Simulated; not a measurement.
## LuP: one input, then a changed one

The cell is the one relaxed in the Materials Project (mp-10192), not relaxed further here; entries there can be hypothetical. The listed cell was then made from it by scaling, straining or moving an atom.

First run: DFT, LDA, all-electron LAPW, scalar-relativistic.

Command: `dft run input.yaml --threads 1 --pin off --max-ram 2048MiB --backend cpu --events-out ev --progress --plain --runs-dir out` The run took 11 s on 1 thread of Arm Neoverse V2, with other jobs on the host.

```yaml
crystal:
  lattice:
    - [0.0, 2.7982018813, 2.7982018813]
    - [2.7982018813, 0.0, 2.7982018813]
    - [2.7982018813, 2.7982018813, 0.0]
  atoms:
    - { symbol: Lu, position: [0.0, 0.0, 0.0] }
    - { symbol: P, position: [0.5, 0.5, 0.5] }
kpoints:
  mp_grid: { grid: [11, 11, 11] }
scf:
  occupations: { method: fermi_dirac, width: 0.03 }
hamiltonian:
  xc: lda
  pseudopotentials: { kind: all_electron, lapw: { basis_error: 0.0005 } }
output:
  forces: true
  stress: true
  eigenvalues: true
```

Result: converged; pressure -9.13 GPa; no gap on the k mesh; 7 SCF iterations.

Spin–orbit coupling is left out, though it moves levels of the heavy atoms by tenths of an eV or more.

A second input differs as follows:

```diff
@@ -10,5 +10,6 @@
   mp_grid: { grid: [11, 11, 11] }
 scf:
-  occupations: { method: fermi_dirac, width: 0.03 }
+  occupations: { method: fixed }
+  max_iter: 60
 hamiltonian:
   xc: lda
```

Task: What is wrong with it, and what does the program do?

Result: The fault is fixed occupations whatever the gap. The run converged; energy at zero smearing +5.5 meV/atom from the first run; pressure -8.84 GPa; no gap on the k mesh; 7 SCF iterations. Such numbers aren't properties of the crystal. The log ends:
```
  P = ⅓ Tr σ = -8.8379 GPa (-88.379 kbar)
--- Band table (eV; the first three rows and the last of 56) ---
  k-point 0: bands = ["-173.2842", "-173.2842", "-173.2842", "-173.2734", "-173.2734", "-153.1306", "-104.4687", "-104.4687", "-104.4687", "-42.8503", "-13.4856", "-13.4856", "-13.4856", "2.1191", "8.2533", "8.2533", "8.2533", "8.2890", "8.3405", "8.3405", "8.3405", "13.5435", "13.5435", "13.5435", "14.5094", "14.5094", "14.5094", "15.3243", "15.3243"]
  k-point 1: bands = ["-173.2842", "-173.2842", "-173.2842", "-173.2734", "-173.2734", "-153.1306", "-104.4687", "-104.4687", "-104.4687", "-42.8500", "-13.4982", "-13.4870", "-13.4870", "2.2292", "8.2502", "8.2577", "8.2577", "8.2907", "8.3374", "8.3374", "8.3406", "12.6708", "13.0327", "13.0327", "14.7183", "14.7183", "14.8242", "15.9225", "15.9225"]
  k-point 2: bands = ["-173.2842", "-173.2842", "-173.2842", "-173.2734", "-173.2734", "-153.1306", "-104.4687", "-104.4687", "-104.4687", "-42.8491", "-13.5318", "-13.4907", "-13.4907", "2.5447", "8.2417", "8.2704", "8.2704", "8.2954", "8.3296", "8.3296", "8.3409", "11.3272", "12.2768", "12.2768", "15.0591", "15.1454", "15.1454", "17.1198", "17.1198"]
  k-point 55: bands = ["-173.2842", "-173.2842", "-173.2842", "-173.2734", "-173.2734", "-153.1306", "-104.4687", "-104.4687", "-104.4687", "-42.8446", "-13.5830", "-13.5772", "-13.5385", "3.8372", "8.2726", "8.2984", "8.3023", "8.3191", "8.3215", "8.3241", "8.3417", "10.0553", "10.3156", "10.8069", "15.5427", "16.4308", "16.6090", "18.3074", "18.5299"]
```
